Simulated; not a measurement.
GaAsO₄: do the settings matter for the field gradients?

This input was run with an electronic-structure code:

```yaml
crystal:
  lattice:
    - [5.04, 0.0, 0.0]
    - [-2.52, 4.3647680351, 0.0]
    - [0.0, 0.0, 11.408]
  atoms:
    - { symbol: Ga, position: [0.4542, 0.0, 0.3333333333] }
    - { symbol: Ga, position: [0.0, 0.4542, 0.6666666667] }
    - { symbol: Ga, position: [0.5458, 0.5458, 0.0] }
    - { symbol: As, position: [0.4539, 0.0, 0.8333333333] }
    - { symbol: As, position: [0.0, 0.4539, 0.1666666667] }
    - { symbol: As, position: [0.5461, 0.5461, 0.5] }
    - { symbol: O, position: [0.401, 0.312, 0.3851] }
    - { symbol: O, position: [0.688, 0.089, 0.7184333333] }
    - { symbol: O, position: [0.911, 0.599, 0.0517666667] }
    - { symbol: O, position: [0.312, 0.401, 0.6149] }
    - { symbol: O, position: [0.089, 0.688, 0.2815666667] }
    - { symbol: O, position: [0.599, 0.911, 0.9482333333] }
    - { symbol: O, position: [0.402, 0.289, 0.8736] }
    - { symbol: O, position: [0.711, 0.113, 0.2069333333] }
    - { symbol: O, position: [0.887, 0.598, 0.5402666667] }
    - { symbol: O, position: [0.289, 0.402, 0.1264] }
    - { symbol: O, position: [0.113, 0.711, 0.7930666667] }
    - { symbol: O, position: [0.598, 0.887, 0.4597333333] }
kpoints:
  mp_grid: { grid: [2, 2, 1] }
scf:
  occupations: { method: fermi_dirac, width: 0.02 }
  convergence: { dr2_threshold: 1.0e-06 }
hamiltonian:
  xc: pbe
  pseudopotentials: { kind: paw }
output:
  forces: true
  stress: true
  populations: true
  efg:
    quadrupole_moments_barn: { Ga: 0.107, As: 0.311, O: -0.02558 }
    contact_densities: true
```

It converged. Of its output the block on the nuclei alone is shown, without the SCF iterations, energies, forces and stress (one atom of each set):

```
--- PAW observables at the nuclei: V_zz in 10²¹ V/m², potentials from the cell's mean, atoms counted from 1 ---
  atom   1  Ga V_zz =    +2.105194   η = 0.6232   by run symmetry: allowed   C_q = +5.4467 MHz
            electrostatic potential = -4128.449809 V   contact ρ = 187383.847330 e/Å³
  atom   4  As V_zz =    +1.064415   η = 0.4062   by run symmetry: allowed   C_q = +8.0043 MHz
            electrostatic potential = -4509.450956 V   contact ρ = 235448.899887 e/Å³
  atom   7  O  V_zz =   +13.656405   η = 0.4555   by run symmetry: allowed   C_q = -8.4468 MHz
            electrostatic potential = -620.188858 V   contact ρ = 2156.800448 e/Å³
  atom  13  O  V_zz =   +13.748581   η = 0.4049   by run symmetry: allowed   C_q = -8.5038 MHz
            electrostatic potential = -620.184426 V   contact ρ = 2156.858669 e/Å³
```

(1) Can these gradients be trusted, and how do they compare with a run on standard settings?

Answers

(1) They agree with the standard run. Against the standard input the change is `kpoints.mp_grid.grid`: [5, 5, 2] → [2, 2, 1]; `scf.convergence.dr2_threshold`: not typed → 1e-06. A site carries the number of its first atom; V_zz in 10²¹ V/m².

```
site  V_zz standard  η standard  V_zz here  η here
  Ga           2.14        0.64       2.11    0.62
  As           1.06        0.43       1.06    0.41
  O7          13.66        0.45      13.66    0.46
 O13          13.75        0.40      13.75    0.40
```

The largest change of V_zz is on Ga, from 2.14 to 2.11. In per cent, |V_zz| changes by -2 on Ga, 0 on As, 0 on O (all sites that start above 0.5). SCF iterations: 7 and 6. New warnings: force scf threshold loose, stress scf threshold loose. In the changed run the k-mesh is coarser than the standard one, yet the gradients stay close to the reference.

On the reference run: The calculated pressure of 9 GPa (PBE) comes largely from the unrelaxed atoms: it is 1.9 GPa once they are relaxed in the same cell. The largest force is 1.1 eV/Å, so the atoms aren't at the calculated equilibrium and relaxing them would move these values.

Timing: 3 timed runs behind this (inputs of 18 atoms) took 5.3 to 57 s of wall time each, on one thread of Intel Xeon 6975P-C (Granite Rapids). Launch command: `dft run input.yaml --threads 1 --pin off --max-ram 2560MiB --backend cpu --events-out ev --progress --plain --runs-dir out`. The hosts were shared, and the program was a development build.
